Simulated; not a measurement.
# GaGeTe (R-3m): band structure with r2SCAN

Aim: the band structure of GaGeTe with r2SCAN.

All numbers are computed with an electronic-structure code; they aren't measurements. Logs are shortened: lines on timing, memory, paths and dates and some standing lists are left out, and cuts for length are marked.

### Step 1. Starting point

The structure is trigonal, space group R-3m (No. 166). The conventional cell has a = 4.072 Å, b = 4.072 Å, c = 36.015 Å, α = 90.00°, β = 90.00°, γ = 120.00°. Te (site symmetry 3m) is surrounded by 3 Ga at 2.67 Å. Ge (site symmetry 3m) has 1 Ga at 2.44 Å and 3 Ge at 2.48 Å as nearest neighbours. Ga (site symmetry 3m) is surrounded by 1 Ge at 2.44 Å and 3 Te at 2.67 Å.

The cell is a database's computed one.

### Step 2. Band structure, r2SCAN, spin-orbit coupling, no magnetisation

File input.yaml:

```yaml
crystal:
  lattice:
    - [2.0360825463, 1.1755328062, 12.0049082522]
    - [-2.0360825463, 1.1755328062, 12.0049082522]
    - [0.0, -2.3510656124, 12.0049082522]
  atoms:
    - { symbol: Te, position: [0.88636525, 0.88636525, 0.88636525] }
    - { symbol: Te, position: [0.11363475, 0.11363475, 0.11363475] }
    - { symbol: Ge, position: [0.67776313, 0.67776313, 0.67776313] }
    - { symbol: Ge, position: [0.32223687, 0.32223687, 0.32223687] }
    - { symbol: Ga, position: [0.74540703, 0.74540703, 0.74540703] }
    - { symbol: Ga, position: [0.25459297, 0.25459297, 0.25459297] }
hamiltonian:
  xc: r2scan
  pseudopotentials: { kind: paw_fr }
magnetization:
  noncollinear: true
  spin_orbit: true
kpoints:
  mp_grid: { grid: [6, 6, 6] }
  band_path:
    path:
      - [[0.0, 0.0, 0.0], [0.5, 0.0, 0.0], [0.5, 0.1730590168, -0.1730590168]]
      - [[0.8269409832, 0.5, 0.1730590168], [0.5, 0.5, 0.5], [0.0, 0.0, 0.0], [0.3365295084, 0.0, -0.3365295084]]
      - [[0.6634704916, 0.3365295084, 0.0], [0.5, 0.5, 0.0], [0.6634704916, 0.6634704916, 0.1730590168], [0.5, 0.5, 0.5]]
      - [[0.5, 0.0, 0.0], [0.8269409832, 0.3365295084, 0.3365295084]]
    npoints: 14
scf:
  occupations: { method: fermi_dirac, width: 0.05 }
  n_extra_bands: 15
output:
  forces: true
  stress: true
  eigenvalues: true
  fatbands: true
```

Potentials or basis: built-in PAW.

On the command line:

```
$ dft run input.yaml --threads 2 --pin off --max-ram 5632MiB --backend cpu --events-out ev --progress --plain --runs-dir out
```

The program printed:

```text
Warning: RAYON_NUM_THREADS=2 ignored (pool sized by the plan → 2); use --threads N
basis.fft_grid_basis auto: the FFT boxes are laid along the combinations [[1, 0, -1], [0, 1, -1], [0, 0, 1]] of the cell's own vectors, 4.072, 4.072 and 12.233 Å long. The dense box has 30×30×90 points. Along the cell's own vectors, as sized, it would have 90×90×90, 9.00 times as many. Of the 12 symmetry operations that the crystal satisfies within crystal.symmetry.tolerance (time reversal apart; of a slab, those that keep its plane) the dense box along the cell's own vectors carries 12, and the one as laid loses 8 of those. basis.fft_grid_basis: typed keeps the cell's own vectors: state it where this run's energies or levels are differenced outside the engine with another run's, or held beside a run that keeps those vectors.
scf.n_extra_bands = 15 over 86 filled bands (N_el = 86.0): the run solves 101 bands
Engine: dft, aarch64-unknown-linux-gnu
Pseudopotentials: kind: paw_fr
Pseudopotential: Te, paw_fr, valence charge 16, recommended cutoff 500 eV (meta_gga), Te.paw#standard-fr
[... 82 lines left out ...]
  max |Σ_I F_I| component: 4.34e-19 eV/Å
--- Stress (GPa, compression-positive) ---
        0.032835       0.000000      -0.000000
        0.000000       0.032835      -0.000000
        0.000000      -0.000000      -0.127914
  P = ⅓ Tr σ = -0.0207 GPa (-0.207 kbar)
--- Band table (eV; the first three rows and the last of 32) ---
  k-point 0: bands = ["-31.5476", "-31.5476", "-31.5476", "-31.5476", "-31.4927", "-31.4927", "-31.4925", "-31.4925", "-30.0955", "-30.0955", "-30.0954", "-30.0954", "-30.0479", "-30.0479", "-30.0477", "-30.0477", "-30.0228", "-30.0228", "-30.0225", "-30.0225", "-18.3655", "-18.3655", "-18.3291", "-18.3291", "-18.3057", "-18.3057", "-18.2961", "-18.2961", "-17.8227", "-17.8227", "-17.7622", "-17.7622", "-17.7091", "-17.7091", "-17.6896", "-17.6896", "-17.6724", "-17.6724", "-17.6376", "-17.6376", "-8.8746", "-8.8746", "-8.8745", "-8.8745", "-8.8523", "-8.8523", "-8.8481", "-8.8481", "-8.4328", "-8.4328", "-8.4311", "-8.4311", "-8.3924", "-8.3924", "-8.3874", "-8.3874", "-8.3815", "-8.3815", "-8.3811", "-8.3811", "-5.9858", "-5.9858", "-5.7813", "-5.7813", "-4.7441", "-4.7441", "0.0936", "0.0936", "1.5898", "1.5898", "4.3748", "4.3748", "5.4321", "5.4321", "5.6677", "5.6677", "6.0063", "6.0063", "6.1247", "6.1247", "6.2084", "6.2084", "6.4209", "6.4209", "6.5930", "6.5930", "7.8505", "7.8505", "8.7391", "8.7391", "9.0881", "9.0881", "9.9202", "9.9202", "10.0855", "10.0855", "10.9496", "10.9496", "11.1043", "11.1043", "11.3838"]
  k-point 1: bands = ["-31.5473", "-31.5473", "-31.5472", "-31.5472", "-31.4926", "-31.4926", "-31.4924", "-31.4924", "-30.0949", "-30.0949", "-30.0949", "-30.0949", "-30.0479", "-30.0479", "-30.0478", "-30.0478", "-30.0225", "-30.0225", "-30.0222", "-30.0222", "-18.3635", "-18.3635", "-18.3326", "-18.3326", "-18.3050", "-18.3050", "-18.2949", "-18.2949", "-17.8151", "-17.8151", "-17.7647", "-17.7647", "-17.7110", "-17.7110", "-17.7033", "-17.7033", "-17.6585", "-17.6585", "-17.6384", "-17.6384", "-8.8800", "-8.8800", "-8.8775", "-8.8775", "-8.8553", "-8.8553", "-8.8455", "-8.8455", "-8.4437", "-8.4437", "-8.4290", "-8.4290", "-8.3926", "-8.3926", "-8.3900", "-8.3900", "-8.3834", "-8.3834", "-8.3816", "-8.3816", "-5.7039", "-5.7039", "-5.5135", "-5.5135", "-4.4550", "-4.4550", "0.0784", "0.0784", "1.6627", "1.6627", "3.4622", "3.4622", "3.9921", "3.9921", "4.3059", "4.3059", "5.2328", "5.2328", "5.3681", "5.3681", "5.5727", "5.5727", "6.0194", "6.0194", "6.3952", "6.3952", "8.8023", "8.8023", "9.2164", "9.2164", "9.6031", "9.6031", "10.1900", "10.1900", "10.5893", "10.5893", "11.3239", "11.3239", "11.6169", "11.6169", "11.6217"]
  k-point 2: bands = ["-31.5466", "-31.5466", "-31.5465", "-31.5465", "-31.4924", "-31.4924", "-31.4923", "-31.4923", "-30.0938", "-30.0938", "-30.0937", "-30.0937", "-30.0480", "-30.0480", "-30.0479", "-30.0479", "-30.0219", "-30.0219", "-30.0217", "-30.0217", "-18.3588", "-18.3588", "-18.3375", "-18.3375", "-18.3058", "-18.3058", "-18.2934", "-18.2934", "-17.7988", "-17.7988", "-17.7690", "-17.7690", "-17.7340", "-17.7340", "-17.6942", "-17.6942", "-17.6510", "-17.6510", "-17.6389", "-17.6389", "-8.8901", "-8.8901", "-8.8847", "-8.8847", "-8.8539", "-8.8539", "-8.8484", "-8.8484", "-8.4523", "-8.4523", "-8.4365", "-8.4365", "-8.3955", "-8.3955", "-8.3934", "-8.3934", "-8.3822", "-8.3822", "-8.3800", "-8.3800", "-4.9788", "-4.9788", "-4.8430", "-4.8430", "-3.6635", "-3.6635", "-0.5132", "-0.5132", "0.9124", "0.9124", "1.3422", "1.3422", "3.1131", "3.1131", "3.4722", "3.4722", "4.5353", "4.5353", "4.7248", "4.7248", "4.9242", "4.9242", "5.3832", "5.3832", "5.9360", "5.9360", "8.2278", "8.2278", "8.7232", "8.7232", "9.1617", "9.1617", "9.5555", "9.5555", "10.9902", "10.9902", "11.1519", "11.1519", "12.0456", "12.0456", "12.4261"]
  k-point 31: bands = ["-31.5476", "-31.5476", "-31.5476", "-31.5476", "-31.4927", "-31.4927", "-31.4925", "-31.4925", "-30.0955", "-30.0955", "-30.0954", "-30.0954", "-30.0479", "-30.0479", "-30.0477", "-30.0477", "-30.0228", "-30.0228", "-30.0225", "-30.0225", "-18.3655", "-18.3655", "-18.3291", "-18.3291", "-18.3057", "-18.3057", "-18.2961", "-18.2961", "-17.8227", "-17.8227", "-17.7622", "-17.7622", "-17.7091", "-17.7091", "-17.6896", "-17.6896", "-17.6724", "-17.6724", "-17.6376", "-17.6376", "-8.8746", "-8.8746", "-8.8745", "-8.8745", "-8.8523", "-8.8523", "-8.8481", "-8.8481", "-8.4328", "-8.4328", "-8.4311", "-8.4311", "-8.3924", "-8.3924", "-8.3874", "-8.3874", "-8.3815", "-8.3815", "-8.3812", "-8.3812", "-5.9001", "-5.9001", "-5.8857", "-5.8857", "-4.7158", "-4.7158", "-0.0735", "-0.0735", "2.1118", "2.1118", "3.5785", "3.5785", "5.5211", "5.5211", "5.5788", "5.5788", "6.0578", "6.0578", "6.1318", "6.1318", "6.3033", "6.3033", "6.6205", "6.6205", "7.1897", "7.1897", "7.7112", "7.7112", "8.3449", "8.3449", "9.0759", "9.0759", "9.9234", "9.9234", "10.0971", "10.0971", "10.8904", "10.8904", "11.0364", "11.0364", "11.4233"]
```

It took 16 min on 2 threads of Arm Neoverse V1, shared host; peak memory 3.1 GiB.

Results:

```yaml
Free_energy: -30144.5450 eV
Pressure: 0.0 GPa
Largest_force: 0.008 eV/Å
Band_gap_on_the_k_mesh: 0.52 eV, direct
Band_gap_along_the_path: 0.52 eV, direct
```

Forces on the atoms (eV/Å):
```
Te   0.000  0.000  0.008
Te   0.000  0.000 -0.008
Ge   0.000  0.000 -0.008
Ge   0.000  0.000  0.008
Ga   0.000  0.000 -0.008
Ga   0.000  0.000  0.008
```

Levels at the corners of the path, in eV from the valence-band top:
| point | band 82 | band 83 | band 84 | band 85 | band 86 | band 87 | band 88 | band 89 | band 90 | band 91 |
| --- | --- | --- | --- | --- | --- | --- | --- | --- | --- | --- |
| Γ | -0.98 | -0.77 | -0.77 | -0.60 | -0.60 | 0.66 | 0.66 | 1.55 | 1.55 | 1.90 |
| L | -2.62 | -2.13 | -2.13 | -1.78 | -1.78 | 1.16 | 1.16 | 1.32 | 1.32 | 1.48 |
| B1 | -2.72 | -2.50 | -2.50 | -2.26 | -2.26 | 1.67 | 1.67 | 1.89 | 1.89 | 2.87 |
| B | -2.72 | -2.50 | -2.50 | -2.26 | -2.26 | 1.67 | 1.67 | 1.89 | 1.89 | 2.87 |
| Z | -0.89 | -0.57 | -0.57 | 0.00 | 0.00 | 0.52 | 0.52 | 1.16 | 1.16 | 1.89 |
| Γ | -0.98 | -0.77 | -0.77 | -0.60 | -0.60 | 0.66 | 0.66 | 1.55 | 1.55 | 1.90 |
| X | -2.77 | -2.49 | -2.49 | -2.27 | -2.27 | 1.67 | 1.67 | 1.89 | 1.89 | 3.03 |
| Q | -2.77 | -2.49 | -2.49 | -2.27 | -2.27 | 1.67 | 1.67 | 1.89 | 1.89 | 3.03 |
| F | -2.46 | -2.14 | -2.14 | -1.62 | -1.62 | 0.75 | 0.75 | 1.36 | 1.36 | 1.46 |
| P1 | -2.50 | -2.14 | -2.14 | -1.67 | -1.67 | 0.83 | 0.83 | 1.41 | 1.41 | 1.47 |
| Z | -0.89 | -0.57 | -0.57 | 0.00 | 0.00 | 0.52 | 0.52 | 1.16 | 1.16 | 1.89 |
| L | -2.62 | -2.13 | -2.13 | -1.78 | -1.78 | 1.16 | 1.16 | 1.32 | 1.32 | 1.48 |
| P | -2.50 | -2.14 | -2.14 | -1.67 | -1.67 | 0.83 | 0.83 | 1.41 | 1.41 | 1.47 |

Caveat: the PAW data sets come from PBE, with cores solved anew for the run's functional, which leaves a small shift of forces and pressure.
